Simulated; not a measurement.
A run of the program:

File input.yaml:

```yaml
crystal:
  lattice:
    - [3.412, 0.0, 0.0]
    - [-1.706, 2.9548786777, 0.0]
    - [0.0, 0.0, 5.695]
  atoms:
    - { symbol: Ti, position: [0.0, 0.0, 0.0] }
    - { symbol: S, position: [0.6666666667, 0.3333333333, 0.75] }
    - { symbol: S, position: [0.3333333333, 0.6666666667, 0.25] }
hamiltonian:
  xc: pbesol
  pseudopotentials: { kind: paw }
  dispersion: d4
kpoints:
  mp_grid: { grid: [9, 9, 5] }
scf:
  occupations: { method: fermi_dirac, width: 0.05 }
output:
  forces: true
  stress: true
  write_density: true
  write_potential: true
  elf: true
  volumetric_format: npy
relax:
  f_tol: 0.01
  max_steps: 40
  cell: { stress_tol: 0.05 }
```

Potentials or basis: built-in PAW.

Launch:

```console
$ dft run input.yaml --threads 2 --pin off --max-ram 5632MiB --backend cpu --events-out ev --progress --plain --runs-dir out
```

Hardware: 2 threads of AMD EPYC 9R45 96-Core Processor (Zen 5) (shared host).

How long does it take, and how much memory?

Wall time 2.5 s on 2 threads of AMD EPYC 9R45 96-Core Processor (Zen 5), with other jobs on the host, peak memory 0.45 GiB. Counts: scf iterations 32, plane waves 1039, k points 50, bands 16, ion steps 5.
